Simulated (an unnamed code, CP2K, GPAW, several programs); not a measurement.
**What each method gives for NaCoO2 (R3m)**

NaCoO2 (R3m) from a database structure, relaxed with r2SCAN in the unnamed code, was computed with several methods. The symmetry is R3m (No. 160, trigonal); a = 2.865 Å, c = 15.867 Å in the conventional setting, 9.40 Å³ an atom. Na is surrounded by 6 O at 2.30–2.37 Å; Co is surrounded by 6 O at 1.93 Å; O is surrounded by 3 Co at 1.93 Å and 3 Na at 2.37 Å; O is surrounded by 3 Co at 1.93 Å and 3 Na at 2.30 Å. (Simulation; spin polarisation is off.)

```yaml
crystal:
  lattice:
    - [1.43255, 0.82708, 5.28904]
    - [-1.43255, 0.82708, 5.28904]
    - [0.00000, -1.65416, 5.28904]
  atoms:
    - { symbol: Na, position: [0.16925, 0.16925, 0.16925] }
    - { symbol: Co, position: [0.99932, 0.99932, 0.99932] }
    - { symbol: O, position: [0.39559, 0.39559, 0.39559] }
    - { symbol: O, position: [0.60348, 0.60348, 0.60348] }
```

Gaps and times are for a single point on this cell; volume and bulk modulus come from each method's own relaxation or energy curve at fixed shape, which is too stiff where a cell has free coordinates or axes. Times are rough, from shared hosts (Arm Neoverse V2), and each method has its own mesh and cell size. A double dagger marks a value from a curve with shape and coordinates held. Gaps from k meshes are read at a limited set of points (mesh, symmetry points, PBE's band edges), so each method's own least gap may be somewhat smaller. Minimal bases can be far off for gaps. The open d shell was run without spin, which may not be the ground state of these methods, hybrids least of all. GLLB-SC's gap includes the derivative discontinuity. d marks a direct gap, i an indirect one (no mark: not told apart), a dash a value that wasn't computed or didn't pass its checks.

```json
{"method": "light PBE (260 eV and a coarse mesh)", "kind": "light plane-wave", "gap (eV)": "0.88 i", "own volume (Å³/atom)": "–", "bulk modulus (GPa)": "–", "atoms computed": "4", "processor time": "1.6 s"}
{"method": "PBE", "kind": "semilocal", "gap (eV)": "0.97 i", "own volume (Å³/atom)": "9.78", "bulk modulus (GPa)": "165‡", "atoms computed": "4", "processor time": "14 s"}
{"method": "r2SCAN", "kind": "semilocal", "gap (eV)": "1.77 i", "own volume (Å³/atom)": "9.40", "bulk modulus (GPa)": "189‡", "atoms computed": "4", "processor time": "28 s"}
{"method": "PBE/single zeta (GPAW)", "kind": "small basis", "gap (eV)": "1.07 i", "own volume (Å³/atom)": "–", "bulk modulus (GPa)": "–", "atoms computed": "4", "processor time": "–"}
{"method": "PBE/SZV (CP2K)", "kind": "small basis", "gap (eV)": "0.95 i", "own volume (Å³/atom)": "–", "bulk modulus (GPa)": "–", "atoms computed": "4", "processor time": "–"}
{"method": "GLLB-SC (GPAW)", "kind": "model potential", "gap (eV)": "2.47", "own volume (Å³/atom)": "–", "bulk modulus (GPa)": "–", "atoms computed": "4", "processor time": "–"}
{"method": "PBE/DZVP (CP2K)", "kind": "small basis", "gap (eV)": "1.00 i", "own volume (Å³/atom)": "–", "bulk modulus (GPa)": "–", "atoms computed": "4", "processor time": "–"}
```
